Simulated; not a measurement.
Sensitivity of the gradients in Tl₂S to the input

This input was run with an electronic-structure code:

```yaml
crystal:
  lattice:
    - [6.075, 3.5074028853, 6.0633333333]
    - [-6.075, 3.5074028853, 6.0633333333]
    - [0.0, -7.0148057707, 6.0633333333]
  atoms:
    - { symbol: Tl, position: [0.0476, 0.9992, 0.7189] }
    - { symbol: Tl, position: [0.7189, 0.0476, 0.9992] }
    - { symbol: Tl, position: [0.9992, 0.7189, 0.0476] }
    - { symbol: Tl, position: [0.3716, 0.3411, 0.9966] }
    - { symbol: Tl, position: [0.9966, 0.3716, 0.3411] }
    - { symbol: Tl, position: [0.3411, 0.9966, 0.3716] }
    - { symbol: Tl, position: [0.7073, 0.6662, 0.3289] }
    - { symbol: Tl, position: [0.3289, 0.7073, 0.6662] }
    - { symbol: Tl, position: [0.6662, 0.3289, 0.7073] }
    - { symbol: Tl, position: [0.3453, 0.9699, 0.9986] }
    - { symbol: Tl, position: [0.9986, 0.3453, 0.9699] }
    - { symbol: Tl, position: [0.9699, 0.9986, 0.3453] }
    - { symbol: Tl, position: [0.6245, 0.2935, 0.3358] }
    - { symbol: Tl, position: [0.3358, 0.6245, 0.2935] }
    - { symbol: Tl, position: [0.2935, 0.3358, 0.6245] }
    - { symbol: Tl, position: [0.9562, 0.6262, 0.6726] }
    - { symbol: Tl, position: [0.6726, 0.9562, 0.6262] }
    - { symbol: Tl, position: [0.6262, 0.6726, 0.9562] }
    - { symbol: S, position: [0.0365, 0.0365, 0.0365] }
    - { symbol: S, position: [0.3078333333, 0.3078333333, 0.3078333333] }
    - { symbol: S, position: [0.6405666667, 0.6405666667, 0.6405666667] }
    - { symbol: S, position: [0.0294, 0.6874, 0.3639] }
    - { symbol: S, position: [0.3639, 0.0294, 0.6874] }
    - { symbol: S, position: [0.6874, 0.3639, 0.0294] }
    - { symbol: S, position: [0.9792, 0.3042, 0.6566] }
    - { symbol: S, position: [0.6566, 0.9792, 0.3042] }
    - { symbol: S, position: [0.3042, 0.6566, 0.9792] }
kpoints:
  mp_grid: { grid: [3, 3, 3] }
scf:
  occupations: { method: fermi_dirac, width: 0.02 }
  initial_density: { chi_scale: 0.3 }
hamiltonian:
  xc: rpbe
  pseudopotentials: { kind: paw }
output:
  forces: true
  stress: true
  populations: true
  efg: { quadrupole_moments_barn: { S: -0.0694 }, contact_densities: true }
  write_density: true
  write_potential: true
  elf: true
  volumetric_format: npy
```

It converged. Of its output the block on the nuclei alone is shown, without the SCF iterations, energies, forces and stress (one atom of each set):

```
--- PAW observables at the nuclei: V_zz in 10²¹ V/m², potentials from the cell's mean, atoms counted from 1 ---
  atom   1  Tl V_zz =   -14.829960   η = 0.5404   by run symmetry: allowed
            electrostatic potential = -17132.184969 V   contact ρ = 15293670.534014 e/Å³
  atom   4  Tl V_zz =   +10.041565   η = 0.9887   by run symmetry: allowed
            electrostatic potential = -17132.184665 V   contact ρ = 15293658.282256 e/Å³
  atom   7  Tl V_zz =   +13.320760   η = 0.5368   by run symmetry: allowed
            electrostatic potential = -17132.211543 V   contact ρ = 15293674.911148 e/Å³
  atom  10  Tl V_zz =   +12.432697   η = 0.7219   by run symmetry: allowed
            electrostatic potential = -17132.227606 V   contact ρ = 15293642.460350 e/Å³
  atom  13  Tl V_zz =   -13.490209   η = 0.6461   by run symmetry: allowed
            electrostatic potential = -17132.171195 V   contact ρ = 15293657.907516 e/Å³
  atom  16  Tl V_zz =   -11.897483   η = 0.7464   by run symmetry: allowed
            electrostatic potential = -17132.156863 V   contact ρ = 15293681.461348 e/Å³
  atom  19  S  V_zz =    -1.441882   η = 0.0000   by run symmetry: allowed   C_q = +2.4196 MHz
            electrostatic potential = -1636.650927 V   contact ρ = 19788.082494 e/Å³
  atom  20  S  V_zz =    -1.448476   η = 0.0000   by run symmetry: allowed   C_q = +2.4307 MHz
            electrostatic potential = -1636.611728 V   contact ρ = 19788.054012 e/Å³
  atom  21  S  V_zz =    -1.058747   η = 0.0000   by run symmetry: allowed   C_q = +1.7767 MHz
            electrostatic potential = -1636.613340 V   contact ρ = 19788.205121 e/Å³
  atom  22  S  V_zz =    -1.992590   η = 0.2665   by run symmetry: allowed   C_q = +3.3437 MHz
            electrostatic potential = -1636.625653 V   contact ρ = 19788.070368 e/Å³
  atom  25  S  V_zz =    -1.623788   η = 0.3157   by run symmetry: allowed   C_q = +2.7249 MHz
            electrostatic potential = -1636.616574 V   contact ρ = 19788.089081 e/Å³
```

(1) Can these gradients be trusted, and how do they compare with a run on standard settings?

Answers

(1) They agree with the standard run. Against the standard input the change is `scf.initial_density.chi_scale`: not typed → 0.3; `hamiltonian.xc`: pbe → rpbe. A site carries the number of its first atom; V_zz in 10²¹ V/m².

```csv
site,atom,V_zz standard,η standard,V_zz here,η here
Tl1,1,-14.61,0.54,-14.83,0.54
Tl4,4,9.89,0.97,10.04,0.99
Tl7,7,13.15,0.52,13.32,0.54
Tl10,10,12.24,0.71,12.43,0.72
Tl13,13,-13.26,0.65,-13.49,0.65
Tl16,16,-11.69,0.76,-11.90,0.75
S19,19,-1.45,0.00,-1.44,0.00
S20,20,-1.45,0.00,-1.45,0.00
S21,21,-1.08,0.00,-1.06,0.00
S22,22,-2.01,0.25,-1.99,0.27
S25,25,-1.63,0.30,-1.62,0.32
```

The largest change of V_zz is on Tl13, from -13.26 to -13.49. In per cent, |V_zz| changes by +1 to +2 on Tl, -2 to 0 on S (all sites that start above 0.5). SCF iterations: 7 and 10.

On the reference run: The values hang on the deposited positions: relaxing the atoms moves V_zz on S21 from -1.08 to -0.88. Spin–orbit coupling is left out, which by the program's warning shifts gradients at and beside heavy atoms such as Tl by some per cent, and by up to a factor of two.

Timing: 3 timed runs behind this (inputs of 27 atoms) needed 2 to 4.5 min of wall time each, on one thread of Intel Xeon Platinum 8259CL (Skylake/Cascade Lake). Launch command: `dft run input.yaml --threads 1 --pin off --max-ram 3072MiB --backend cpu --events-out ev --progress --plain --runs-dir out`. The hosts were shared with other jobs. The program was a development build.
